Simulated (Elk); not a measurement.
**Bands of Cd**

```
CELL_PARAMETERS angstrom
0.00000 2.21815 2.21815
2.21815 0.00000 2.21815
2.21815 2.21815 0.00000
ATOMIC_POSITIONS crystal
Cd 0.00000 0.00000 0.00000
```

Structure from Materials Project entry mp-1096861 (possibly hypothetical), not relaxed further.

Computed with DFT, PBE, all-electron APW+lo, Dirac cores, scalar-relativistic bands with second-variational spin-orbit coupling (Elk 11.2.3 with local patches).

Settings: a Γ-centred 13×13×13 k mesh, Fermi–Dirac smearing of 0.0272 eV, R·Kmax = 8 on the mean sphere radius, lmax = 10, no spin polarisation; no run of a second program bears this one out, and levels, gaps and moments can depend on Elk's basis and start; second-variational spin–orbit splittings of p shells run somewhat low.

Points in fractions of the reciprocal vectors of this cell: Γ (0, 0, 0), X (0.5, 0, 0.5), U (0.625, 0.25, 0.625), K (0.375, 0.375, 0.75), L (0.5, 0.5, 0.5), W (0.5, 0.25, 0.75). The path joins them by straight lines in the order Γ–X–U–K–Γ–L–W–X; legs that retrace an earlier one aren't tabulated. Energies are in eV from the Fermi level.

Problem. Metal or insulator at this level of theory?

Solution. No gap opens: metallic or semimetallic.

Problem. Tabulate bands 16 to 21, counted from the lowest band of the run, along the path.

Solution. 
```csv
k (1/Å),point,band 16,band 17,band 18,band 19,band 20,band 21
0.00,Γ,-8.48,-8.48,-8.48,13.88,13.88,14.57
0.28,,-8.45,-8.34,-8.34,12.97,12.97,13.25
0.57,,-8.36,-7.26,-7.26,10.50,10.50,10.93
0.85,,-8.18,-5.45,-5.45,8.22,8.22,8.69
1.13,,-7.99,-3.01,-3.01,4.24,4.24,7.09
1.42,X,-7.89,-0.78,-0.78,1.43,1.43,6.59
1.58,,-7.93,-0.59,-0.59,1.48,1.48,5.61
1.75,,-8.02,-0.05,-0.05,1.61,1.61,3.66
1.92,U,-8.12,0.78,0.78,1.15,1.15,2.42
2.13,,-8.14,0.56,0.56,0.92,0.92,3.18
2.35,,-8.14,0.41,0.41,0.79,0.79,4.40
2.57,,-8.14,0.56,0.56,0.92,0.92,3.18
2.78,K,-8.12,0.78,0.78,1.15,1.15,2.42
3.08,,-8.30,-2.06,-2.06,2.89,2.89,3.41
3.39,,-8.42,-4.88,-4.88,5.41,5.41,5.63
3.69,,-8.45,-7.00,-7.00,8.41,8.41,8.72
3.99,,-8.50,-8.30,-8.30,11.91,11.91,12.22
4.29,Γ,-8.48,-8.48,-8.48,13.88,13.88,14.57
4.53,,-8.46,-8.45,-8.45,11.93,11.93,14.11
4.78,,-8.39,-7.62,-7.62,8.12,8.12,13.73
5.02,,-8.26,-6.22,-6.22,4.48,4.48,13.05
5.27,,-8.13,-4.29,-4.29,1.18,1.18,12.52
5.51,L,-8.07,-2.29,-2.29,-1.28,-1.28,12.31
5.76,,-8.13,-1.88,-1.88,-1.12,-1.12,10.37
6.01,,-8.18,-0.78,-0.78,-0.60,-0.60,7.25
6.26,,-8.14,0.41,0.41,0.79,0.79,4.40
6.51,W,-8.07,1.97,1.97,2.06,2.06,2.24
6.75,,-8.04,0.61,0.61,1.82,1.82,3.87
6.99,,-7.96,-0.41,-0.41,1.53,1.53,5.62
7.22,X,-7.89,-0.78,-0.78,1.43,1.43,6.59
```

The Elk run behind this took 99 s (wall time) on one thread of Arm Neoverse N1. The command was `OMP_NUM_THREADS=1 elk`. The host was shared, so the time is rough.
